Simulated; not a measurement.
A run of the program:

File input.yaml:

```yaml
crystal:
  lattice:
    - [3.412, 0.0, 0.0]
    - [-1.706, 2.9548786777, 0.0]
    - [0.0, 0.0, 5.695]
  atoms:
    - { symbol: Ti, position: [0.0, 0.0, 0.0] }
    - { symbol: S, position: [0.6666666667, 0.3333333333, 0.75] }
    - { symbol: S, position: [0.3333333333, 0.6666666667, 0.25] }
hamiltonian:
  xc: pbe
  pseudopotentials: { kind: paw }
  dispersion: d4
kpoints:
  mp_grid: { grid: [9, 9, 5] }
scf:
  occupations: { method: fermi_dirac, width: 0.05 }
output:
  forces: true
  stress: true
relax:
  f_tol: 0.01
  max_steps: 40
  cell: { stress_tol: 0.05 }
```

Potentials or basis: built-in PAW.

Command:

```console
$ dft run input.yaml --threads 2 --pin off --max-ram 5632MiB --backend cpu --events-out ev --progress --plain --runs-dir out
```

Hardware: 2 threads of AMD EPYC 9R45 96-Core Processor (Zen 5), with other jobs on the host.

Question: How long does it take, and how much memory?

Answer: It took 2.7 s on 2 threads of AMD EPYC 9R45 96-Core Processor (Zen 5), with other jobs on the host, peak memory 0.43 GiB. Counts: scf iterations 36, plane waves 1099, k points 50, bands 16, ion steps 6.
